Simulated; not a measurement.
**17O NMR of the central transition in AlH3O3**

Cell: a computed structure from the Materials Project (it need not be an observed phase), atoms as given.

Space group P-1 (No. 2); a = 5.0629, b = 5.1467, c = 5.5966 Å, α = 64.62°, β = 64.61°, γ = 61.44°.

| site | Wyckoff | site symmetry | x | y | z |
| --- | --- | --- | --- | --- | --- |
| Al | 2i | 1 | 0.3252 | 0.3331 | 0.0067 |
| H3 | 2i | 1 | 0.4975 | 0.8462 | 0.4053 |
| H5 | 2i | 1 | 0.1527 | 0.6253 | 0.3668 |
| H7 | 2i | 1 | 0.8930 | 0.1361 | 0.2286 |
| O9 | 2i | 1 | 0.5659 | 0.9362 | 0.2075 |
| O11 | 2i | 1 | 0.3123 | 0.5543 | 0.2093 |
| O13 | 2i | 1 | 0.9198 | 0.3138 | 0.2232 |

One atom of each set is listed.

The numbers come from a DFT calculation (r2SCAN, plane waves and PAW, scalar-relativistic, 500 eV cutoff, Γ-centred 5×5×4 k-points, Fermi–Dirac smearing 0.02 eV).

17O has I = 5/2 and Q = -25.58 mb (Pyykkö 2018); at 11.7 T its Larmor frequency is ν₀ = 67.6 MHz. Only the quadrupole interaction is simulated: positions count from each site's isotropic chemical shift, and J coupling is left out, as are shift anisotropy and dipolar coupling, which fast spinning averages.

(1) What does the 17O spectrum (fast magic-angle spinning) show for each site?

Answers

(1) 

| site | first shell | C_Q (MHz) | η | P_Q (MHz) | δ_QIS (ppm) | breadth (kHz) |
| --- | --- | --- | --- | --- | --- | --- |
| O9 | 1 H at 0.97 Å, 2 Al at 1.94–1.95 Å | -7.76 | 0.47 | 8.04 | -85.0 | 13.3 |
| O11 | 1 H at 0.97 Å, 2 Al at 1.89–1.92 Å | -8.43 | 0.53 | 8.82 | -102 | 16.0 |
| O13 | 1 H at 0.97 Å, 2 Al at 1.91–1.93 Å | -7.58 | 0.32 | 7.71 | -78.2 | 12.1 |

δ_QIS = −(ν_Q²/30ν₀²)[I(I+1) − 3/4](1 + η²/3) × 10⁶ ppm with ν_Q = 3|C_Q|/[2I(2I−1)]; it falls as 1/B₀² in ppm, and the breadth as 1/B₀ in kHz.

The broadest static pattern spans 49 kHz. The table holds for spinning faster than that; slower spinning leaves sidebands.

At O9, O11 and O13 V_zz points along its shortest bond, to H (within 6°) in each case.

At this cell the r2SCAN pressure is -5 GPa (principal stresses up to 9 GPa in size), so with r2SCAN the cell would shrink if it were relaxed. The entry's cell may itself be off. The largest force is 0.7 eV/Å, so the atoms aren't at the calculated equilibrium and relaxing them would move these values.

The run took 42 s of wall time (42 s of CPU time) and 0.76 GiB at its peak, on 1 thread of Arm Neoverse V1 (aarch64; 8 cores open to the job, memory cap 2.5 GiB, no GPU), a shared host with a load of 0.7 a core.
